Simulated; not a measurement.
The system is BPO4.

```xyz
6
Lattice="-2.1660 2.1660 3.3200 2.1660 -2.1660 3.3200 2.1660 2.1660 -3.3200" Properties=species:S:1:pos:R:3 pbc="T T T"
P     0.0000    0.0000    0.0000
O     3.2057    0.5978   -0.8698
O     1.5682    1.0397    4.1898
O    -1.0397    1.5682    2.4502
O     0.5978    1.1263    0.8698
B     0.0000    2.1660    1.6600
```

Base run:

```yaml
Program: an electronic-structure code
Functional: r2SCAN
Potentials_or_basis: built-in PAW
Cutoff: 500 eV
Density_cutoff: 2000 eV
k_mesh: 9 × 9 × 9
Occupations: fermi-dirac, width 0.05 eV
Spin: no spin polarisation
```

Its results: band gap on the k mesh 8.21 eV, indirect (least direct gap 8.42 eV); pressure 1.9 GPa; largest force 1.593 eV/Å.

Q: The run is repeated on the same cell with these changes: functional from r2SCAN to PBEsol; cutoff from 500 eV to 420 eV; density cutoff from 2000 eV to 1680 eV. What comes out?

A: Band gap on the k mesh 7.39 eV, indirect (least direct gap 7.61 eV); pressure 4.4 GPa; largest force 1.314 eV/Å.

r2SCAN gives the wider gap, since meta-GGAs in the generalised Kohn-Sham scheme recover part of the derivative discontinuity.

Caveats: the PAW data sets come from PBE, with cores solved anew for the run's functional, which leaves a small shift of forces and pressure; forces of over 1 eV/Å show positions far from the minimum, so gaps and moduli don't describe the material at rest.

Not every run made on this cell is shown here.

Wall time of the runs with 6 atoms in the input: PBEsol band structure, 36 s; r2SCAN band structure, 78 s. They ran on 2 threads of Intel Xeon at 2.5 GHz (Skylake/Cascade Lake). Launch command: `dft run input.yaml --threads 2 --pin off --max-ram 5632MiB --backend cpu --events-out ev --progress --plain --runs-dir out`. The times give a sense of scale, and aren't a controlled comparison. The hosts were shared, so the times are rough. The program was a development build.
